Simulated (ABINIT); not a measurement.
Crystal: TaN.

```xyz
2
Lattice="0.0000 2.2113 2.2113 2.2113 0.0000 2.2113 2.2113 2.2113 0.0000" Properties=species:S:1:pos:R:3 pbc="T T T"
Ta    2.2113    2.2113    2.2113
N     0.0000    0.0000    0.0000
```

The cell comes from a database or a generator and needn't be the stable form of this composition.

Base run:

| Item | Value |
| --- | --- |
| Program | ABINIT 10.8.3 (patched build) |
| Functional | PBE |
| Potentials or basis | JTH PAW PBE v2.0 |
| Cutoff | 707 eV |
| k mesh | 10 × 10 × 10 |
| Occupations | fermi-dirac, width 0.05 eV |
| Spin | no spin polarisation |

Its results: band gap on the k mesh none (metal or under the smearing width); pressure -1.6 GPa.

The run is repeated on the same cell with these changes: functional from PBE to WC. What comes out?

Band gap on the k mesh none (metal or under the smearing width); pressure -9.0 GPa.

WC binds more tightly than PBE, so the same cell stands under less pressure.

Caveats: spin-orbit coupling is left out, which moves the levels of the heavy elements; the PAW data sets were made with another functional, which shifts forces and pressure a little (some runs).

Wall-clock times with 2 atoms in the input: WC band structure, 39 s; PBE band structure, 40 s. They ran on one thread of Intel Xeon 6975P-C (Granite Rapids). Launch command: `abinit run.abi > log 2>&1`. Each time covers all that its run computed. The hosts were shared with other jobs, which can slow a run.
